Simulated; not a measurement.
## In: the effect of functional

In:

```
CELL_PARAMETERS angstrom
-1.60350 1.60350 2.44027
1.60350 -1.60350 2.44027
1.60350 1.60350 -2.44027
ATOMIC_POSITIONS crystal
In 0.00000 0.00000 0.00000
```

The cell isn't the ideal one: volume scaled by 0.96.

Alike in all runs:

```yaml
Program: an electronic-structure code
Task: single point
Potentials_or_basis: all-electron LAPW, scalar-relativistic
Basis_error_allowed: 0.001 eV/atom
k_mesh: 11 × 11 × 11
Occupations: fermi-dirac, width 0.05 eV
Spin: no spin polarisation
```

```tsv
functional	cutoff	pressure (GPa)
LDA	186 eV (chosen from the basis error)	?
PBEsol	185 eV (chosen from the basis error)	0.9
r2SCAN	185 eV (chosen from the basis error)	2.2
```

Question: What does the run with functional LDA give?

Answer: Pressure -0.9 GPa.

Runs at the PBE level aren't shown here.

Cost: 3 timed runs behind this needed 5.9 to 7.4 s of wall time each, on one thread of Intel Xeon Platinum 8488C (Sapphire Rapids). The hosts were shared with other jobs. The program was a development build.
